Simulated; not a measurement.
SrCd: input, output and frames of a trajectory

Method: DFT PBE, scalar-relativistic, plane waves, PAW. The runs took a 420 eV cutoff, a shifted (0.5, 0.5, 0.5 steps) 2×2×2 mesh and Fermi–Dirac smearing (0.22 eV). The mesh is coarse. No spin polarisation.

16 atoms, starting at 1.10 times the perfect crystal's volume (space group Pm-3m, the cell as given, not relaxed at this level); Langevin thermostat and barostat at 2600 K (friction 0.05 fs⁻¹), target pressure 0 GPa; 19 steps of 1.5 fs. The run is short and not equilibrated. The steps keep the starting cell's plane waves.

Self-consistency was reached.

The run took 2.4 min on 4 threads of Intel(R) Xeon(R) 6975P-C (Granite Rapids), on a shared host, peak memory 2.1 GiB.

Command:
```bash
dft run input.yaml --threads 4 --pin off --max-ram 5120MiB --backend cpu --events-out ev --progress --plain --runs-dir out
```

Input:
```yaml
crystal:
  lattice:
    - [0.0, 8.2644346043, 0.0]
    - [0.0, 0.0, 8.2644346043]
    - [8.2644346043, 0.0, 0.0]
  atoms:
    - { symbol: Sr, position: [0.25, 0.25, 0.25] }
    - { symbol: Sr, position: [0.25, 0.75, 0.25] }
    - { symbol: Sr, position: [0.75, 0.25, 0.25] }
    - { symbol: Sr, position: [0.75, 0.75, 0.25] }
    - { symbol: Sr, position: [0.25, 0.25, 0.75] }
    - { symbol: Sr, position: [0.25, 0.75, 0.75] }
    - { symbol: Sr, position: [0.75, 0.25, 0.75] }
    - { symbol: Sr, position: [0.75, 0.75, 0.75] }
    - { symbol: Cd, position: [0.0, 0.0, 0.0] }
    - { symbol: Cd, position: [0.0, 0.5, 0.0] }
    - { symbol: Cd, position: [0.5, 0.0, 0.0] }
    - { symbol: Cd, position: [0.5, 0.5, 0.0] }
    - { symbol: Cd, position: [0.0, 0.0, 0.5] }
    - { symbol: Cd, position: [0.0, 0.5, 0.5] }
    - { symbol: Cd, position: [0.5, 0.0, 0.5] }
    - { symbol: Cd, position: [0.5, 0.5, 0.5] }
basis:
  ecutwfc: 420
kpoints:
  mp_grid: { grid: [2, 2, 2], shift: [0.5, 0.5, 0.5] }
hamiltonian:
  xc: pbe
scf:
  occupations: { method: fermi_dirac, width: 0.2241 }
  lower_state_search: "off"
  convergence: { dr2_threshold: 1.0e-07 }
output:
  forces: true
  stress: true
md:
  timestep: 1.5
  n_steps: 19
  ensemble: npt_langevin
  temperature: 2600.0
  initial_velocities: maxwell_boltzmann
  seed: 20647
  friction: 0.05
  pressure: 0.0
```

Output (its end):
```
...
Fermi energy:    7.825702 eV
--- Per-component energies (eV) ---
  E_band       = -4989.044520
  E_kinetic    = 5980.326482
  E_local      = -37400.729129  (includes V_loc(G=0)·N_el)
  E_nonlocal   = 1867.850069
  E_hartree    = 16124.468904
  E_xc         = -2790.991122
  E_vxc        = -3056.363076  (∫ρ·V_xc dr)
  E_paw        = -54210.949451  (= ΣΔE_a)
  E_vpaw       = -4629.057544  (= ΣTr[D̂ρ^β])
  E_aug_tail   = 0.000098  (compensation charges beyond the density's cutoff)
  E_ewald      = -23963.143040
  E_smearing   = -2.211042  (= −TS)
  E_closure    = 0.000000  (closes the sum)
  Σ components = -94395.378231   (vs F -94395.378231, Δ=0.00e0)
--- Forces (eV/Å), atoms counted from 1 ---
  atom   1  Sr    -0.48474974    -0.19668563    -0.09352687
  atom   2  Sr     0.34197856    -0.17982502     0.51487276
  atom   3  Sr     0.20643738     0.15204137     0.07501107
  atom   4  Sr     0.04665150     0.28206652     0.07644662
  atom   5  Sr     0.38499220    -0.23901664    -0.15210879
  atom   6  Sr     0.08568894     0.09899041    -0.23163023
  atom   7  Sr    -0.36008822    -0.08756470    -0.13051248
  atom   8  Sr    -0.08191786     0.10433332    -0.12363044
  atom   9  Cd     0.12222940    -0.01833845     0.08710392
  atom  10  Cd    -0.01529244     0.08844051     0.09538079
  atom  11  Cd    -0.04743642    -0.19422818     0.06528830
  atom  12  Cd    -0.19162555     0.08746502    -0.32843243
  atom  13  Cd     0.03871096    -0.09332670     0.04749700
  atom  14  Cd    -0.04218934     0.00974891     0.01748044
  atom  15  Cd    -0.07677788     0.12975858    -0.01645335
  atom  16  Cd     0.07339187     0.05614368     0.09721322
  max |Σ_I F_I| component: 3.36e-6 eV/Å
--- Stress (GPa, compression-positive) ---
       -1.025120      -0.051609       0.023475
       -0.051609      -1.057650       0.052306
        0.023475       0.052306      -1.133653
  P = ⅓ Tr σ = -1.0721 GPa (-10.721 kbar)
--- MD trajectory: 19 steps, t = 0.0 → 28.5 fs ---
  final state: T = 2808.3 K   F+E_penalty+E_count = -94395.37814220 eV   E_kin = 5.808028 eV
  conserved energy: peak-to-peak 3.044e-4 eV (1.902e-5 eV/atom) over 28.5 fs
  cell: V = 580.8636 Å³ at the end; means of 20 rows, the approach among them: V = 571.3299 Å³, P_inst = -0.0063 GPa
  mean static stress (GPa): xx -0.8931  yy -0.9133  zz -0.9428  yz 0.0178  xz -0.0040  xy -0.0026
  the result is of one more SCF, on plane waves selected at the last cell: its energy does not rank with the rows'
```

Frames along the run (Å, eV/Å; dE is the potential energy from the first frame):

```xyz
16
Lattice="0.000 8.264 0.000 0.000 0.000 8.264 8.264 0.000 0.000" Properties=species:S:1:pos:R:3:forces:R:3 pbc="T T T" time_fs=0.00 dE_eV=0.0000 T_K=2438
Sr    2.066    2.066    2.066    0.000    0.000    0.000
Sr    2.066    2.066    6.198    0.000    0.000    0.000
Sr    2.066    6.198    2.066    0.000    0.000    0.000
Sr    2.066    6.198    6.198    0.000    0.000    0.000
Sr    6.198    2.066    2.066    0.000    0.000    0.000
Sr    6.198    2.066    6.198    0.000    0.000    0.000
Sr    6.198    6.198    2.066    0.000    0.000    0.000
Sr    6.198    6.198    6.198    0.000    0.000    0.000
Cd    0.000    0.000    0.000    0.000    0.000    0.000
Cd    0.000    0.000    4.132    0.000    0.000    0.000
Cd    0.000    4.132    0.000    0.000    0.000    0.000
Cd    0.000    4.132    4.132    0.000    0.000    0.000
Cd    4.132    0.000    0.000    0.000    0.000    0.000
Cd    4.132    0.000    4.132    0.000    0.000    0.000
Cd    4.132    4.132    0.000    0.000    0.000    0.000
Cd    4.132    4.132    4.132    0.000    0.000    0.000
16
Lattice="0.000 8.265 0.000 0.000 0.000 8.265 8.265 0.000 0.000" Properties=species:S:1:pos:R:3:forces:R:3 pbc="T T T" time_fs=1.50 dE_eV=0.0019 T_K=2032
Sr    2.072    2.068    2.058   -0.014    0.000    0.014
Sr    2.070    2.065    6.189   -0.010   -0.010    0.011
Sr    2.064    6.200    2.060    0.009   -0.004    0.008
Sr    2.063    6.183    6.195    0.004    0.038    0.007
Sr    6.193    2.071    2.077    0.016   -0.001   -0.013
Sr    6.192    2.069    6.207    0.019   -0.011   -0.016
Sr    6.200    6.209    2.069   -0.005   -0.022   -0.011
Sr    6.194    6.195    6.200    0.011    0.013    0.001
Cd    0.010    0.005   -0.006   -0.015   -0.004    0.003
Cd   -0.001   -0.010    4.130    0.005    0.016    0.008
Cd    0.004    4.141   -0.006   -0.011   -0.017    0.009
Cd    0.003    4.131    4.138   -0.006    0.001   -0.010
Cd    4.135   -0.002   -0.008   -0.008   -0.001    0.008
Cd    4.126   -0.008    4.130    0.004    0.005    0.007
Cd    4.135    4.131    0.001   -0.004    0.005   -0.001
Cd    4.127    4.142    4.146    0.007   -0.008   -0.025
16
Lattice="0.000 8.269 0.000 0.000 0.000 8.269 8.269 0.000 0.000" Properties=species:S:1:pos:R:3:forces:R:3 pbc="T T T" time_fs=4.50 dE_eV=0.0175 T_K=2056
Sr    2.091    2.071    2.048   -0.060    0.005    0.022
Sr    2.069    2.059    6.175   -0.005   -0.014    0.035
Sr    2.056    6.203    2.053    0.044   -0.006    0.025
Sr    2.063    6.160    6.204    0.007    0.100   -0.007
Sr    6.187    2.080    2.088    0.059   -0.006   -0.016
Sr    6.180    2.080    6.229    0.051   -0.037   -0.059
Sr    6.216    6.227    2.077   -0.037   -0.053   -0.039
Sr    6.187    6.196    6.204    0.041    0.034    0.003
Cd    0.026    0.020   -0.018   -0.037   -0.017    0.012
Cd    0.000   -0.026    4.133    0.007    0.043    0.020
Cd    0.015    4.163   -0.024   -0.036   -0.059    0.034
Cd    0.001    4.133    4.158   -0.009   -0.002   -0.034
Cd    4.143   -0.006   -0.028   -0.025   -0.001    0.035
Cd    4.121   -0.022    4.128    0.006    0.011    0.019
Cd    4.150    4.131    0.001   -0.023    0.017    0.006
Cd    4.122    4.158    4.165    0.018   -0.015   -0.056
16
Lattice="0.000 8.273 0.000 0.000 0.000 8.273 8.273 0.000 0.000" Properties=species:S:1:pos:R:3:forces:R:3 pbc="T T T" time_fs=6.00 dE_eV=0.0321 T_K=2202
Sr    2.104    2.073    2.043   -0.092    0.006    0.027
Sr    2.067    2.055    6.168    0.004   -0.019    0.046
Sr    2.055    6.204    2.051    0.056   -0.007    0.031
Sr    2.063    6.147    6.212    0.009    0.139   -0.021
Sr    6.183    2.089    2.091    0.087   -0.016   -0.011
Sr    6.178    2.085    6.239    0.060   -0.050   -0.079
Sr    6.229    6.236    2.082   -0.056   -0.066   -0.052
Sr    6.183    6.198    6.211    0.057    0.043   -0.003
Cd    0.030    0.025   -0.025   -0.041   -0.022    0.018
Cd    0.000   -0.034    4.136    0.010    0.054    0.025
Cd    0.020    4.174   -0.036   -0.047   -0.079    0.050
Cd    0.000    4.134    4.173   -0.011   -0.002   -0.050
Cd    4.144   -0.009   -0.036   -0.028    0.000    0.047
Cd    4.123   -0.029    4.125    0.005    0.014    0.028
Cd    4.158    4.129    0.000   -0.033    0.027    0.010
Cd    4.122    4.167    4.173    0.022   -0.021   -0.067
16
Lattice="0.000 8.280 0.000 0.000 0.000 8.280 8.280 0.000 0.000" Properties=species:S:1:pos:R:3:forces:R:3 pbc="T T T" time_fs=9.00 dE_eV=0.0686 T_K=2016
Sr    2.126    2.079    2.027   -0.153    0.002    0.047
Sr    2.062    2.048    6.152    0.025   -0.035    0.072
Sr    2.056    6.205    2.041    0.072   -0.004    0.053
Sr    2.056    6.128    6.225    0.035    0.208   -0.045
Sr    6.172    2.106    2.093    0.149   -0.038    0.004
Sr    6.170    2.093    6.254    0.081   -0.072   -0.112
Sr    6.252    6.247    2.088   -0.093   -0.085   -0.071
Sr    6.173    6.205    6.228    0.084    0.052   -0.026
Cd    0.027    0.034   -0.031   -0.039   -0.026    0.024
Cd   -0.007   -0.050    4.133    0.020    0.076    0.035
Cd    0.031    4.187   -0.063   -0.077   -0.113    0.081
Cd    0.006    4.136    4.205   -0.032    0.001   -0.087
Cd    4.146   -0.012   -0.046   -0.033   -0.001    0.062
Cd    4.126   -0.041    4.112    0.001    0.015    0.045
Cd    4.177    4.122   -0.004   -0.062    0.050    0.008
Cd    4.124    4.185    4.192    0.021   -0.029   -0.090
16
Lattice="0.000 8.284 0.000 0.000 0.000 8.284 8.284 0.000 0.000" Properties=species:S:1:pos:R:3:forces:R:3 pbc="T T T" time_fs=10.50 dE_eV=0.0898 T_K=2242
Sr    2.137    2.085    2.016   -0.181   -0.009    0.066
Sr    2.055    2.050    6.145    0.041   -0.052    0.080
Sr    2.057    6.204    2.036    0.078    0.001    0.064
Sr    2.052    6.123    6.231    0.056    0.234   -0.051
Sr    6.168    2.115    2.097    0.179   -0.051    0.013
Sr    6.164    2.093    6.265    0.099   -0.078   -0.135
Sr    6.261    6.254    2.090   -0.106   -0.096   -0.078
Sr    6.171    6.205    6.238    0.090    0.062   -0.035
Cd    0.024    0.038   -0.028   -0.036   -0.027    0.022
Cd   -0.011   -0.060    4.131    0.025    0.089    0.040
Cd    0.037    4.190   -0.073   -0.093   -0.122    0.094
Cd    0.009    4.138    4.220   -0.045    0.003   -0.106
Cd    4.147   -0.008   -0.047   -0.036   -0.007    0.065
Cd    4.130   -0.045    4.106   -0.006    0.015    0.053
Cd    4.191    4.115   -0.003   -0.083    0.069    0.003
Cd    4.127    4.193    4.198    0.019   -0.031   -0.096
16
Lattice="0.000 8.293 0.000 0.000 0.000 8.293 8.293 0.000 0.000" Properties=species:S:1:pos:R:3:forces:R:3 pbc="T T T" time_fs=13.50 dE_eV=0.1403 T_K=2128
Sr    2.165    2.112    2.001   -0.255   -0.070    0.096
Sr    2.040    2.060    6.134    0.077   -0.093    0.095
Sr    2.051    6.196    2.028    0.106    0.034    0.077
Sr    2.045    6.122    6.241    0.089    0.268   -0.052
Sr    6.162    2.137    2.114    0.238   -0.079    0.016
Sr    6.153    2.085    6.289    0.121   -0.077   -0.180
Sr    6.285    6.274    2.097   -0.152   -0.132   -0.106
Sr    6.176    6.202    6.252    0.079    0.081   -0.038
Cd    0.018    0.047   -0.026   -0.022   -0.021    0.029
Cd   -0.011   -0.080    4.121    0.037    0.123    0.062
Cd    0.043    4.191   -0.087   -0.119   -0.135    0.108
Cd    0.007    4.140    4.247   -0.062    0.013   -0.134
Cd    4.142    0.002   -0.041   -0.033   -0.025    0.065
Cd    4.139   -0.058    4.094   -0.025    0.024    0.069
Cd    4.215    4.098    0.003   -0.108    0.119   -0.015
Cd    4.125    4.208    4.204    0.028   -0.029   -0.092
16
Lattice="0.000 8.298 0.000 0.000 0.000 8.298 8.298 0.000 0.000" Properties=species:S:1:pos:R:3:forces:R:3 pbc="T T T" time_fs=15.00 dE_eV=0.1673 T_K=2331
Sr    2.179    2.126    2.000   -0.293   -0.112    0.095
Sr    2.031    2.063    6.127    0.092   -0.105    0.112
Sr    2.045    6.187    2.027    0.127    0.066    0.077
Sr    2.046    6.125    6.243    0.090    0.271   -0.044
Sr    6.161    2.148    2.123    0.261   -0.095    0.010
Sr    6.146    2.080    6.299    0.129   -0.069   -0.195
Sr    6.302    6.283    2.103   -0.192   -0.145   -0.125
Sr    6.181    6.201    6.257    0.069    0.086   -0.037
Cd    0.013    0.051   -0.033   -0.009   -0.020    0.042
Cd   -0.010   -0.087    4.114    0.043    0.136    0.077
Cd    0.043    4.193   -0.089   -0.122   -0.140    0.103
Cd    0.006    4.143    4.259   -0.069    0.013   -0.143
Cd    4.138    0.005   -0.039   -0.030   -0.033    0.069
Cd    4.140   -0.068    4.090   -0.029    0.029    0.071
Cd    4.218    4.093    0.006   -0.106    0.139   -0.026
Cd    4.121    4.212    4.205    0.038   -0.021   -0.086
16
Lattice="0.000 8.309 0.000 0.000 0.000 8.309 8.309 0.000 0.000" Properties=species:S:1:pos:R:3:forces:R:3 pbc="T T T" time_fs=18.00 dE_eV=0.2238 T_K=2333
Sr    2.202    2.148    2.004   -0.361   -0.186    0.069
Sr    2.019    2.065    6.102    0.110   -0.112    0.180
Sr    2.037    6.164    2.025    0.154    0.136    0.080
Sr    2.052    6.134    6.247    0.084    0.260   -0.033
Sr    6.158    2.168    2.149    0.300   -0.126   -0.021
Sr    6.137    2.069    6.318    0.137   -0.053   -0.210
Sr    6.331    6.295    2.118   -0.254   -0.154   -0.155
Sr    6.199    6.198    6.272    0.032    0.097   -0.046
Cd   -0.005    0.056   -0.047    0.025   -0.018    0.069
Cd    0.001   -0.092    4.102    0.042    0.143    0.097
Cd    0.035    4.200   -0.087   -0.111   -0.162    0.085
Cd   -0.001    4.149    4.288   -0.077    0.016   -0.167
Cd    4.125    0.003   -0.039   -0.015   -0.040    0.080
Cd    4.143   -0.085    4.086   -0.033    0.033    0.073
Cd    4.217    4.088    0.008   -0.088    0.161   -0.040
Cd    4.117    4.214    4.203    0.056    0.003   -0.061
16
Lattice="0.000 8.313 0.000 0.000 0.000 8.313 8.313 0.000 0.000" Properties=species:S:1:pos:R:3:forces:R:3 pbc="T T T" time_fs=19.50 dE_eV=0.2483 T_K=1927
Sr    2.209    2.152    2.006   -0.383   -0.205    0.054
Sr    2.012    2.067    6.088    0.124   -0.120    0.218
Sr    2.034    6.152    2.024    0.162    0.162    0.084
Sr    2.055    6.135    6.246    0.086    0.259   -0.027
Sr    6.158    2.174    2.163    0.313   -0.136   -0.042
Sr    6.133    2.062    6.326    0.134   -0.039   -0.214
Sr    6.341    6.301    2.123   -0.274   -0.158   -0.162
Sr    6.209    6.199    6.279    0.008    0.097   -0.055
Cd   -0.014    0.059   -0.050    0.044   -0.019    0.077
Cd    0.009   -0.094    4.096    0.038    0.143    0.103
Cd    0.030    4.204   -0.087   -0.104   -0.173    0.079
Cd   -0.006    4.152    4.302   -0.083    0.018   -0.183
Cd    4.116    0.001   -0.037   -0.007   -0.042    0.080
Cd    4.144   -0.091    4.085   -0.036    0.033    0.073
Cd    4.215    4.087    0.009   -0.079    0.163   -0.045
Cd    4.121    4.211    4.196    0.058    0.018   -0.041
16
Lattice="0.000 8.321 0.000 0.000 0.000 8.321 8.321 0.000 0.000" Properties=species:S:1:pos:R:3:forces:R:3 pbc="T T T" time_fs=22.50 dE_eV=0.3035 T_K=2657
Sr    2.229    2.151    2.019   -0.432   -0.221    0.008
Sr    1.988    2.067    6.056    0.183   -0.141    0.308
Sr    2.022    6.139    2.022    0.180    0.187    0.085
Sr    2.060    6.137    6.235    0.090    0.263    0.009
Sr    6.162    2.185    2.189    0.336   -0.154   -0.082
Sr    6.130    2.043    6.346    0.110   -0.006   -0.226
Sr    6.354    6.307    2.130   -0.304   -0.162   -0.166
Sr    6.229    6.198    6.298   -0.036    0.095   -0.077
Cd   -0.033    0.062   -0.051    0.082   -0.021    0.088
Cd    0.015   -0.094    4.084    0.029    0.134    0.111
Cd    0.024    4.201   -0.091   -0.086   -0.184    0.074
Cd   -0.010    4.152    4.337   -0.115    0.032   -0.230
Cd    4.095    0.000   -0.030    0.012   -0.054    0.070
Cd    4.154   -0.102    4.095   -0.043    0.030    0.063
Cd    4.212    4.086    0.006   -0.069    0.159   -0.044
Cd    4.127    4.207    4.177    0.061    0.042    0.008
16
Lattice="0.000 8.324 0.000 0.000 0.000 8.324 8.324 0.000 0.000" Properties=species:S:1:pos:R:3:forces:R:3 pbc="T T T" time_fs=24.00 dE_eV=0.3359 T_K=3000
Sr    2.239    2.149    2.027   -0.453   -0.217   -0.021
Sr    1.970    2.065    6.037    0.229   -0.153    0.363
Sr    2.017    6.140    2.019    0.192    0.183    0.086
Sr    2.066    6.137    6.228    0.083    0.267    0.031
Sr    6.165    2.191    2.203    0.347   -0.168   -0.101
Sr    6.129    2.029    6.355    0.095    0.021   -0.232
Sr    6.363    6.305    2.132   -0.322   -0.152   -0.163
Sr    6.236    6.196    6.307   -0.045    0.096   -0.087
Cd   -0.041    0.063   -0.050    0.098   -0.022    0.092
Cd    0.017   -0.094    4.080    0.020    0.126    0.112
Cd    0.024    4.197   -0.094   -0.078   -0.186    0.071
Cd   -0.011    4.151    4.355   -0.135    0.046   -0.258
Cd    4.085    0.003   -0.026    0.020   -0.063    0.064
Cd    4.162   -0.106    4.103   -0.045    0.026    0.053
Cd    4.214    4.088    0.005   -0.071    0.150   -0.040
Cd    4.127    4.209    4.166    0.065    0.048    0.031
16
Lattice="0.000 8.337 0.000 0.000 0.000 8.337 8.337 0.000 0.000" Properties=species:S:1:pos:R:3:forces:R:3 pbc="T T T" time_fs=27.00 dE_eV=0.4102 T_K=2803
Sr    2.254    2.146    2.042   -0.476   -0.205   -0.070
Sr    1.944    2.058    6.005    0.304   -0.171    0.460
Sr    2.014    6.148    2.018    0.204    0.169    0.079
Sr    2.087    6.136    6.223    0.058    0.279    0.064
Sr    6.175    2.211    2.227    0.365   -0.215   -0.136
Sr    6.128    1.998    6.368    0.084    0.079   -0.230
Sr    6.387    6.299    2.132   -0.354   -0.113   -0.145
Sr    6.259    6.193    6.328   -0.066    0.095   -0.110
Cd   -0.050    0.063   -0.045    0.119   -0.020    0.091
Cd    0.020   -0.096    4.077    0.001    0.104    0.105
Cd    0.027    4.192   -0.102   -0.061   -0.191    0.067
Cd   -0.010    4.153    4.390   -0.169    0.072   -0.304
Cd    4.073    0.013   -0.019    0.035   -0.085    0.054
Cd    4.181   -0.115    4.122   -0.044    0.016    0.026
Cd    4.220    4.088   -0.006   -0.074    0.133   -0.026
Cd    4.126    4.220    4.145    0.076    0.051    0.075
16
Lattice="0.000 8.344 0.000 0.000 0.000 8.344 8.344 0.000 0.000" Properties=species:S:1:pos:R:3:forces:R:3 pbc="T T T" time_fs=28.50 dE_eV=0.4524 T_K=2808
Sr    2.258    2.145    2.047   -0.485   -0.197   -0.094
Sr    1.932    2.052    5.986    0.342   -0.180    0.515
Sr    2.014    6.157    2.018    0.206    0.152    0.075
Sr    2.099    6.136    6.223    0.047    0.282    0.076
Sr    6.174    2.219    2.238    0.385   -0.239   -0.152
Sr    6.127    1.984    6.376    0.086    0.099   -0.232
Sr    6.397    6.292    2.130   -0.360   -0.088   -0.131
Sr    6.274    6.188    6.338   -0.082    0.104   -0.124
Cd   -0.050    0.062   -0.042    0.122   -0.018    0.087
Cd    0.022   -0.098    4.077   -0.015    0.088    0.095
Cd    0.026    4.188   -0.105   -0.047   -0.194    0.065
Cd   -0.005    4.154    4.405   -0.192    0.087   -0.328
Cd    4.070    0.015   -0.013    0.039   -0.093    0.047
Cd    4.188   -0.120    4.128   -0.042    0.010    0.017
Cd    4.222    4.084   -0.013   -0.077    0.130   -0.016
Cd    4.128    4.224    4.134    0.073    0.056    0.097
```